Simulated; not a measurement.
LaS under changes of volume

One of the cells (25.077 Å³/atom); the others are scaled copies at fixed shape and fractional positions:

```
La S
1.0
     0.00000    2.92700    2.92700
     2.92700    0.00000    2.92700
     2.92700    2.92700    0.00000
La S
1 1
Direct
  0.00000 0.00000 0.00000
  0.50000 0.50000 0.50000
```

| Item | Value |
| --- | --- |
| Program | unnamed code |
| Functional | PBEsol |
| Potentials or basis | all-electron LAPW, scalar-relativistic |
| Cutoff | 182 eV (chosen from the basis error) |
| Basis error allowed | 0.0005 eV/atom |
| k mesh | 8 × 8 × 8 |
| Occupations | fermi-dirac, width 0.05 eV |
| Spin | no spin polarisation |

```tsv
volume (Å³/atom)	energy over the lowest point (meV/atom)	pressure (GPa)
23.572	?	?
24.074	1.82	1.6
24.575	0.00	-0.3
25.077	3.81	-2.0
25.578	12.64	-3.6
26.080	25.95	-4.9
26.581	43.26	-6.1
```

**Question.** What does the run at 23.572 Å³/atom give?

**Answer.** Energy over the lowest point 9.94 meV/atom; pressure 3.7 GPa.

Worked out: A Birch-Murnaghan fit of order 3 (a polynomial in V^(-2/3)) to the other rows has its minimum at 24.48 Å³/atom with B0 = V·E''(V) = 90 GPa and B' = 4.5. It gives 9.95 meV/atom at 23.572 Å³/atom, against the run's 9.94, and -dE/dV = 3.7 GPa, against 3.7.

Energies are extrapolated to zero smearing.

Time and hardware: 7 timed runs behind this (PBEsol single point; inputs of 2 atoms) took 2.8 s of wall time each, on 2 threads of Arm Neoverse V2. Launch command: `dft run input.yaml --threads 2 --pin off --max-ram 6144MiB --backend cpu --events-out ev --progress --plain --runs-dir out`. The hosts were shared with other jobs. The program was a development build.
